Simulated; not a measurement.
## Debugging a calculation of Ti2O

Someone meant to compute Ti2O with PBE, plane waves and PAW and wrote this input.

```yaml
crystal:
  lattice:
    - [2.9193980238, 0.0, 0.0]
    - [-1.4596990119, 2.5282728524, 0.0]
    - [0.0, 0.0, 4.713]
  atoms:
    - { symbol: Ti, position: [0.6666666667, 0.3333333333, 0.27874] }
    - { symbol: Ti, position: [0.3333333333, 0.6666666667, 0.72126] }
    - { symbol: O, position: [0.0, 0.0, 0.0] }
basis:
  ecutwfc: 420
kpoints:
  mp_grid: { grid: [18, 18, 10] }
hamiltonian:
  xc: pbe
scf:
  occupations: { method: gaussian, width: 0.1 }
  max_iter: 3
output:
  forces: true
  stress: true
  eigenvalues: true
```

Command:

```bash
dft run input.yaml --threads 1 --pin off --max-ram 2560MiB --backend cpu --events-out ev --progress --plain --runs-dir out
```

The program printed (HF is the Harris–Foulkes energy, dr2 the density residual in eV):

```text
Pseudopotential: Ti, paw, valence charge 12, recommended cutoff 420 eV (normal)
Pseudopotential: O, paw, valence charge 6, recommended cutoff 420 eV (normal)
Crystal: 3 atoms, lattice volume = 34.787 Å³
Basis set: ecut = 420 eV, 687 PW (Γ), exchange–correlation on 40×40×64 points (8 copies of the dense FFT grid, shifted against one another)
Bands: 19, of which v1, the nominal top of the filled ones, is band 15 counted from 1 (14 counted from 0)
Symmetry: 12 space group operations
Space group: P-3m1 (ITA 164), of the structure as read, at distance tolerance 3.3e-5 Å
k-points: 330 of 3240
Initial density: superposition of atomic densities, corrected by the library's trained network
SCF iter   1: HF=-5569.578526 eV  Δρ=7.64e-3  dr2=2.38e-2
SCF iter   2: HF=-5569.576460 eV  Δρ=4.66e-3  dr2=1.24e-2
SCF iter   3: HF=-5569.574560 eV  Δρ=2.42e-3  dr2=3.29e-3
Error: did not converge after 3 iterations: dr2 = 3.29e-3 (threshold 1.00e-7), under the density mixer `msr1`, which `scf.mixing.algorithm: auto` chose by the deck's other keys (type `scf.mixing.algorithm: msr1` to keep it); raise `scf.max_iter`, which need not help a stalled SCF …
```

Task: What is the cause?
A. A key that the program doesn't know
B. One k-point for a metal
C. A functional's name that the program doesn't know
D. Too few SCF iterations allowed
E. A Hubbard U on a species that isn't in the cell

Result: D. The limit came before the density residual met its threshold. The cure is a higher or no limit.

The change to the input:

```diff
 scf:
-  max_iter: 3
```

The mended run converges, with a largest force of 1.108 eV/Å, no gap.

Time of the mended run: 20 s on 1 thread of Intel(R) Xeon(R) Processor @ 2.70GHz (shared host), peak memory 0.47 GiB.